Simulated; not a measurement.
# AgI: the effect of functional

Crystal: AgI.

```xyz
2
Lattice="0.0000 3.2579 3.2579 3.2579 0.0000 3.2579 3.2579 3.2579 0.0000" Properties=species:S:1:pos:R:3 pbc="T T T"
I     4.8869    4.8869    4.8869
Ag    0.0000    0.0000    0.0000
```

Measurements of this composition are mostly on another form, of space group No. 229.

The cell isn't the ideal one: volume scaled by 1.02.

Alike in all runs:

- Program: an electronic-structure code
- Task: single point
- Potentials or basis: all-electron LAPW, scalar-relativistic
- Cutoff: 247 eV (chosen from the basis error)
- Basis error allowed: 0.001 eV/atom
- k mesh: 7 × 7 × 7
- Occupations: fermi-dirac, width 0.05 eV
- Spin: no spin polarisation

| functional | gap on the mesh (eV) | pressure (GPa) |
| --- | --- | --- |
| LDA | 1.05 | -2.6 |
| PBEsol | 1.20 | -0.9 |
| r2SCAN | ? | ? |

What does the run with functional r2SCAN give?

gap on the mesh 1.83 eV; pressure 0.9 GPa.

Caveats: spin-orbit coupling is left out, which moves the levels of the heavy elements.

Wall times with 2 atoms in the input: LDA single point, 11 s; PBEsol single point, 11 s; r2SCAN single point, 15 s. They ran on one thread of Intel Xeon at 2.7 GHz. This isn't a like-for-like benchmark. The hosts were shared, so the times are rough. The program was a development build.
